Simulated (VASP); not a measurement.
The system is Al6Ru.

```xyz
14
Lattice="3.7298 -3.2601 0.0000 3.7298 3.2601 0.0000 0.0000 0.0000 8.9130" Properties=species:S:1:pos:R:3 pbc="T T T"
Al    2.3797    0.0000    0.0000
Al    5.0798    0.0000    4.4565
Al    5.0798    0.0000    0.0000
Al    2.3797    0.0000    4.4565
Al    3.7298   -2.3290    0.8771
Al    3.7298    2.3290    5.3336
Al    3.7298   -2.3290    3.5794
Al    3.7298    2.3290    8.0359
Al    2.3806    1.9436    2.2283
Al    5.0789   -1.9436    6.6848
Al    5.0789    1.9436    2.2283
Al    2.3806   -1.9436    6.6848
Ru    3.7298   -0.2284    2.2283
Ru    3.7298    0.2284    6.6848
```

The cell comes from a database or a generator and needn't be the stable form of this composition.

* Program: VASP 6.6.1
* Task: relaxation of cell and atoms
* Functional: PBE
* Potentials or basis: VASP PAW PBE potentials, release 64 (Al, Ru_pv)
* Cutoff: 600 eV
* k mesh: 4 × 4 × 2
* Occupations: gaussian, width 0.1 eV
* Spin: no spin polarisation

At the start: pressure 3.1 GPa; volume 15.48 Å³/atom.

**Question.** How do energy, volume and symmetry change on relaxing?

**Answer.** Over 6 steps the energy falls by 4.0 meV/atom and the volume is 15.88 Å³/atom (+2.6 %); space group Cmcm (No. 63, to 0.05 Å).

Step by step:
| step | energy change (eV) | largest force (eV/Å) | pressure (GPa) | volume (Å³) |
| --- | --- | --- | --- | --- |
| 1 | 0.0000 | 0.1201 | 3.08 | 216.76 |
| 2 | -0.0277 | 0.1145 | -2.07 | 226.23 |
| 3 | -0.0534 | 0.0684 | -0.04 | 222.25 |
| 4 | -0.0534 | 0.0693 | -0.11 | 222.36 |
| 5 | -0.0554 | 0.0414 | -0.07 | 222.37 |
| 6 | -0.0556 | 0.0314 | -0.07 | 222.38 |

Final structure:
```
Al Ru
1.0
     3.76031   -3.29907    0.00000
     3.76031    3.29907    0.00000
     0.00000    0.00000    8.96274
Al Ru
12 2
Cartesian
  2.4003 0.0000 0.0000
  5.1203 0.0000 4.4814
  5.1203 0.0000 0.0000
  2.4003 0.0000 4.4814
  3.7603 -2.3585 0.8869
  3.7603 2.3585 5.3683
  3.7603 -2.3585 3.5944
  3.7603 2.3585 8.0758
  2.4074 1.9696 2.2407
  5.1133 -1.9696 6.7221
  5.1133 1.9696 2.2407
  2.4074 -1.9696 6.7221
  3.7603 -0.2336 2.2407
  3.7603 0.2336 6.7221
```

Cost: the PBE cell relaxation behind this (14 atoms in its input) took 4.6 min of wall time on one MPI rank of Intel Xeon 6975P-C (Granite Rapids). Command: `mpirun -np 1 vasp_std > vasp.out`. The host was shared with other jobs.
